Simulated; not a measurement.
The system is NiPt.

```
Pt Ni
1.0
     2.70994    0.00000    0.00000
     0.00000    2.70994    0.00000
     0.00000    0.00000    3.57832
Pt Ni
1 1
Direct
  0.00000 0.00000 0.00000
  0.50000 0.50000 0.50000
```

The cell comes from a database or a generator and needn't be the stable form of this composition.

Base run:

* Program: an electronic-structure code
* Functional: PBEsol
* Potentials or basis: built-in PAW
* Cutoff: 420 eV (not typed: the program's choice for these potentials)
* k mesh: 10 × 10 × 8
* Occupations: gaussian, width 0.05 eV
* Spin: collinear spin, ferromagnetic start
* Starting moments: [0.0, 1.0] μB

Its results: band gap on the k mesh none (metal or under the smearing width); pressure -5.4 GPa; net moment 1.11 μB per cell; site moments Pt +0.37; Ni +0.77 μB.

Problem. The run is repeated on the same cell with these changes: functional from PBEsol to RPBE. What comes out?

Solution. Band gap on the k mesh none (metal or under the smearing width); pressure 9.6 GPa; net moment 1.12 μB per cell; site moments Pt +0.38; Ni +0.78 μB.

RPBE binds less tightly than PBEsol, so the same cell stands under more pressure.

Caveats: the PAW data sets come from PBE, with cores solved anew for the run's functional, which leaves a small shift of forces and pressure.

Wall time of the runs with 2 atoms in the input: RPBE single point, 7.4 s; PBEsol single point, 8.3 s. They ran on 2 threads of Arm Neoverse V2. The times give a sense of scale, and aren't a controlled comparison. The hosts were shared with other jobs. The program was a development build.
